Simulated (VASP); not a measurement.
The system is SrSi3Au.

```
Au Sr Si
1.0
    -2.21381    2.21381    4.95485
     2.21381   -2.21381    4.95485
     2.21381    2.21381   -4.95485
Au Sr Si
1 1 3
Direct
  0.63324 0.63324 0.00000
  0.99907 0.99907 0.00000
  0.75583 0.25583 0.50000
  0.25583 0.75583 0.50000
  0.37854 0.37854 0.00000
```

The cell is a database's computed one.

Base run:

| Item | Value |
| --- | --- |
| Program | VASP 6.6.1 |
| Functional | TPSS |
| Potentials or basis | VASP PAW PBE potentials, release 64 (Au, Sr_sv, Si) |
| Cutoff | 520 eV |
| k mesh | 9 × 9 × 9 |
| Occupations | fermi-dirac, width 0.05 eV |
| Spin | no spin polarisation |

Its results: pressure -0.2 GPa; largest force 0.051 eV/Å.

Q: The run is repeated on the same cell with these changes: functional from TPSS to revTPSS; further incar settings from ALGO = Normal; EDIFF = 1e-07; NBANDS = 24 to ALGO = Normal; EDIFF = 1e-06. What comes out?

A: Pressure -1.7 GPa; largest force 0.046 eV/Å.

Caveats: the PAW data sets were made with another functional, which shifts forces and pressure a little.

Wall-clock times with 5 atoms in the input: revTPSS band structure, 19 min; TPSS band structure, 20 min. They ran on one MPI rank of Intel Xeon 6975P-C (Granite Rapids). Launch command: `mpirun -np 1 vasp_std > vasp.out`. This isn't a like-for-like benchmark. The hosts were shared with other jobs, which can slow a run.
